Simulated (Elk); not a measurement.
**MgSe: Kohn–Sham core eigenvalues**

```
Mg Se
1.0
     0.00000    2.96893    2.96893
     2.96893    0.00000    2.96893
     2.96893    2.96893    0.00000
Mg Se
1 1
Direct
  0.00000 0.00000 0.00000
  0.75000 0.75000 0.75000
```

Atoms are numbered in the order listed.

Structure from Materials Project entry mp-13031 (possibly hypothetical), not relaxed further.

Theory: DFT, PBE, all-electron APW+lo, Dirac cores, scalar-relativistic bands (Elk 11.2.3 with local patches).

Sampling and basis: a Γ-centred 7×7×7 k mesh, Fermi–Dirac smearing of 0.0136 eV, R·Kmax = 8 on the mean sphere radius, lmax = 10, no spin polarisation; local orbitals for empty d or f shells were added to the species files; no run of a second program bears this one out, and levels, gaps and moments can depend on Elk's basis and start.

Levels are Kohn–Sham eigenvalues in eV below the valence-band top. Cores are solved by the Dirac equation on point nuclei, without Breit or QED terms; the bands are scalar-relativistic. These are initial-state values: measured binding energies are usually larger (except deep s levels of the heaviest atoms), while splittings and shifts carry over better.

Mg1 (sphere radius 2.14 bohr, 10.43 e inside): 1s 1254.04
Se2 (sphere radius 2.33 bohr, 32.42 e inside): 1s 12493.4, 2s 1598.88, 2p1/2 1433.54, 2p3/2 1391.78, 3s 205.84, 3p1/2 149.30, 3p3/2 143.43

Shifts from these values (positive: deeper below the valence-band top) under changes of the run:

```csv
change,Mg1 1s (eV),Se2 1s (eV),Se2 3p3/2 (eV)
volume scaled by 0.94,-0.19,-0.03,0.00
volume scaled by 0.98,-0.06,-0.01,0.00
volume scaled by 1.01,+0.03,0.00,0.00
volume scaled by 1.04,+0.13,+0.02,0.00
volume scaled by 0.96,?,-0.02,0.00
volume scaled by 0.99,-0.03,0.00,0.00
volume scaled by 1.02,+0.06,+0.01,0.00
volume scaled by 1.06,?,+0.03,+0.01
```

Q: Fill in "Mg1 1s (eV)" for the row "volume scaled by 1.06".

A: +0.19.

Q: Fill in "Mg1 1s (eV)" for the row "volume scaled by 0.96".

A: -0.13.

Cost: 9 timed runs behind this (inputs of 2 atoms) needed 31 to 71 s of wall time each (median 50 s), on one thread of Arm Neoverse N1 or Intel Xeon Platinum 8488C (Sapphire Rapids). Launch command: `OMP_NUM_THREADS=1 elk`. The hosts were shared, so the times are rough.
